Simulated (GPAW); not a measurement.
Here is a GPAW 26.7.0 calculation.

run.py

```python
from ase import Atoms
from ase.dft.bandgap import bandgap
from ase.io import write
from ase.units import GPa
from gpaw import GPAW, PW

atoms = Atoms(['Y', 'N'],
              cell=[[0.0, 2.4385, 2.4385],
                    [2.4385, 0.0, 2.4385],
                    [2.4385, 2.4385, 0.0]],
              scaled_positions=[[0.011927, -0.017781, 0.017732],
                                [0.490274, 0.505099, 0.508267]],
              pbc=True)

calc = GPAW(mode=PW(800),
            xc='PBE',
            kpts={'size': (9, 9, 9), 'gamma': True},
            occupations={'name': 'fermi-dirac', 'width': 0.05},
            nbands=18,
            convergence={'density': 1e-05, 'energy': 1e-05},
            maxiter=150,
            txt='gpaw.txt')
atoms.calc = calc
energy = atoms.get_potential_energy()
forces = atoms.get_forces()
stress = atoms.get_stress()
calc.write('gs.gpw')
write('result.traj', atoms)
print(f'Energy: {energy:.6f} eV')
print('Forces (eV/A):')
print(forces.round(4))
print('Stress (GPa):', (stress / GPa).round(3))
print('Fermi level:', round(calc.get_fermi_level(), 4), 'eV')
print(f'Gap: {bandgap(calc)[0]:.4f} eV, direct: {bandgap(calc, direct=True)[0]:.4f} eV')
```

Potentials or basis: GPAW PAW data sets (gpaw-data 1.2.1), pw.

The run is started by

```sh
$ OMP_NUM_THREADS=1 python run.py
```

Q: Estimate the largest force.

A: 0.158 eV/Å.

Q: Estimate the band gap on the k mesh.

A: 0.35 eV, indirect (least direct gap 0.72 eV).

Q: Predict the pressure.

A: 1.9 GPa.

Forces on the atoms (eV/Å):
```
Y    0.051 -0.149  0.004
N   -0.051  0.149 -0.004
```

Caveat: an odd mesh through Γ misses points on the zone boundary, where band edges often lie.

Run time: the PBE single point behind this (2 atoms in its input) took 3.6 min on one thread of Arm Neoverse V1. The host was shared with other jobs, which can slow a run.
